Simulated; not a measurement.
The system is BaS.

```
Ba S
1.0
     0.00000    3.19375    3.19375
     3.19375    0.00000    3.19375
     3.19375    3.19375    0.00000
Ba S
1 1
Direct
  0.00000 0.00000 0.00000
  0.50000 0.50000 0.50000
```

- Program: an electronic-structure code
- Task: relaxation of cell and atoms
- Functional: RPBE
- Dispersion: D3(BJ)
- Potentials or basis: all-electron LAPW, scalar-relativistic
- Basis error allowed: 0.001 eV/atom
- k mesh: 7 × 7 × 7
- Occupations: fermi-dirac, width 0.05 eV
- Spin: no spin polarisation

At the start: volume 32.58 Å³/atom.

**Question.** Where does the relaxation end?

**Answer.** Over 6 steps the energy falls by 276.4 meV/atom and the volume is 25.97 Å³/atom (-20.3 %); space group Fm-3m (No. 225, to 0.05 Å).

The path:
| step | energy change (eV) | largest force (eV/Å) | volume (Å³) |
| --- | --- | --- | --- |
| 1 | 0.0000 | 0.0000 | 65.15 |
| 2 | -0.4803 | 0.0000 | 56.08 |
| 3 | -0.5253 | 0.0000 | 49.64 |
| 4 | -0.5524 | 0.0000 | 52.26 |
| 5 | -0.5529 | 0.0000 | 51.93 |
| 6 | -0.5529 | 0.0000 | 51.93 |

Final structure:
```yaml
crystal:
  lattice:
    - [0.00000, 2.96122, 2.96122]
    - [2.96122, 0.00000, 2.96122]
    - [2.96122, 2.96122, 0.00000]
  atoms:
    - { symbol: Ba, position: [0.00000, 0.00000, 0.00000] }
    - { symbol: S, position: [0.50000, 0.50000, 0.50000] }
```

Caveat: the volume moved by over 15 %; the volume moved by -20 % from the deposited cell, more than functionals usually miss.

The RPBE+D3(BJ) cell relaxation behind this (2 atoms in its input) took 12 s (wall time) on one thread of Intel Xeon Platinum 8488C (Sapphire Rapids), with a peak memory of 0.31 GiB. Command: `dft run input.yaml --threads 1 --pin off --max-ram 3072MiB --backend cpu --events-out ev --progress --plain --runs-dir out`. The host was shared with other jobs. The program was a development build.
